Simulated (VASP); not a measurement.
Zr2Cu under changes of volume

One of the cells (19.723 Å³/atom); the others are scaled copies at fixed shape and fractional positions:

```
Zr Cu
1.0
    -1.62150    1.62150    5.62609
     1.62150   -1.62150    5.62609
     1.62150    1.62150   -5.62609
Zr Cu
2 1
Cartesian
  0.0000 0.0000 7.3558
  0.0000 0.0000 3.8963
  0.0000 0.0000 0.0000
```

The cell comes from a database or a generator and needn't be the stable form of this composition.

* Program: VASP 6.6.1
* Functional: PBE
* Potentials or basis: VASP PAW PBE potentials, release 64 (Zr_sv, Cu)
* Cutoff: 520 eV
* k mesh: 12 × 12 × 12
* Occupations: fermi-dirac, width 0.05 eV
* Spin: no spin polarisation

| volume (Å³/atom) | energy over the lowest point (meV/atom) | pressure (GPa) | largest force (eV/Å) |
| --- | --- | --- | --- |
| 18.176 | ? | ? | ? |
| 18.563 | 16.14 | 5.9 | 0.038 |
| 18.950 | 4.94 | 3.3 | 0.059 |
| 19.723 | 0.00 | -1.2 | 0.101 |
| 20.110 | 5.19 | -3.2 | 0.122 |
| 20.497 | 14.86 | -4.9 | 0.143 |

**Question.** What does the run at 18.176 Å³/atom give?

**Answer.** Energy over the lowest point 33.95 meV/atom; pressure 8.8 GPa; largest force 0.017 eV/Å.

Worked out: A Birch-Murnaghan fit of order 3 (a polynomial in V^(-2/3)) to the other rows has its minimum at 19.51 Å³/atom with B0 = V·E''(V) = 109 GPa and B' = 3.9 at fixed shape and positions, which overstates the stiffness. It gives 33.98 meV/atom at 18.176 Å³/atom, against the run's 33.95, and -dE/dV = 8.9 GPa, against 8.8.

Energies are extrapolated to zero smearing.

Run times: 6 timed runs behind this (PBE equation of state; inputs of 3 atoms) took 5.6 to 7.3 min of wall time each (median 7 min), on one MPI rank of Intel Xeon 6975P-C (Granite Rapids). Launch command: `mpirun -np 1 vasp_std > vasp.out`. The hosts were shared with other jobs.
